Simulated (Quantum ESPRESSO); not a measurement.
Runs of Quantum ESPRESSO 7.5 on SrFeO3. The structure is cubic, space group Pm-3m (No. 221). Conventional cell: a = 3.829 Å, b = 3.829 Å, c = 3.829 Å, α = 90.00°, β = 90.00°, γ = 90.00°. Sr (site symmetry m-3m) has 12 O at 2.71 Å as nearest neighbours. Fe (site symmetry m-3m) has 6 O at 1.91 Å as nearest neighbours. O (site symmetry 4/mmm) is surrounded by 2 Fe at 1.91 Å. The cell is a database's computed one.

```tsv
task	level	U	k mesh	hubbard projectors	gap on the mesh (eV)	pressure (GPa)	moment (μB)
single point	PBEsol+U	Fe d U = 5 eV	5 × 5 × 5	atomic	none	3.0	4.02
single point	PBEsol+U	Fe d U = 3 eV	5 × 5 × 5	atomic	none	0.3	4.00
single point	PBEsol+U	Fe d U = 1 eV	5 × 5 × 5	atomic	none	-3.0	(b)
single point	PBEsol+U	Fe d U = 6 eV	5 × 5 × 5	atomic	none	(a)	4.06
```

Alike in all rows: potentials or basis GBRV 1.5 PBEsol; spin collinear, ferromagnetic start; cell as given; cutoff (eV) 762; smearing fermi-dirac 0.05 eV.

Q: Estimate the missing entries.

A: (a) 4.5; (b) 3.76.

Caveats: a cell with one magnetic atom can't hold antiferromagnetic order, which such compounds often take.

A k mesh can miss the band edges, and the runs leave out spin-orbit coupling on Sr.

A gap of «none» marks a metal or a gap under the smearing width.

Not every run made on this cell is shown here.

Run times: 4 timed runs behind this (PBEsol+U single point; inputs of 5 atoms) took 74 to 86 s of wall time each, on 2 MPI ranks of AMD EPYC (Zen 3). Launch command: `OMP_NUM_THREADS=1 mpirun -n 2 pw.x -nk 2 -in pw.in > pw.out`. The hosts were shared with other jobs, which can slow a run.
